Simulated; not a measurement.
Runs of the program on ScTe. It takes space group P6_3/mmc (No. 194, hexagonal). Conventional cell: a = 4.122 Å, b = 4.122 Å, c = 6.735 Å, α = 90.00°, β = 90.00°, γ = 120.00°. Te (site symmetry -6m2) has 6 Sc at 2.92 Å as nearest neighbours. Sc (site symmetry -3m) is surrounded by 6 Te at 2.92 Å.

```csv
task,level,potentials or basis,spin,cell,cutoff (eV),smearing,driver,optimizer,fmax,steps,filter,other keys,gap on the mesh (eV),pressure (GPa)
ladder of functionals,exchange-only PBE,NC,"SOC, no magnetisation",volume scaled by 0.92,1088,methfessel-paxton 0.1 eV,chain,-,-,-,-,scf.mixing.algorithm = msr1; scf.mixing.beta = 0.2,none,(a)
relaxation of cell and atoms,PBEsol,built-in PAW,off,relaxed,420,fermi-dirac 0.15 eV,calculator,BFGS,0.02,30,StrainFilter,-,-,0.0
electron localisation function,r2SCAN,PseudoDojo standard,off,as given,1120,gaussian 0.025 eV,chain,-,-,-,-,basis.ecutrho_ratio = 4,none,2.1
Wannier functions,revPBE,NC or PseudoDojo by element,off,as given,1120,gaussian 0.05 eV,chain,-,-,-,-,-,none,-
```

Alike in all rows: k mesh 8 × 8 × 4.

Question: Fill in the values left out.

Answer: (a) 22.5.

Caveats: the potentials were made for another functional, which shifts forces and pressure (some runs); the meta-GGA runs on potentials made for a GGA (some runs); some levels weren't fully converged (some runs).

A k mesh can miss the band edges, and rows without SOC leave out spin-orbit coupling on Te.

A gap of «none» marks a metal or a gap under the smearing width.

Runs at the PBE level aren't shown here.

Timing: 4 timed runs behind this (inputs of 4 atoms) took 15 to 57 s of wall time each, on 2 threads of Arm Neoverse V2. Of these: PBEsol cell relaxation, 15 s. The hosts were shared, and the program was a development build.
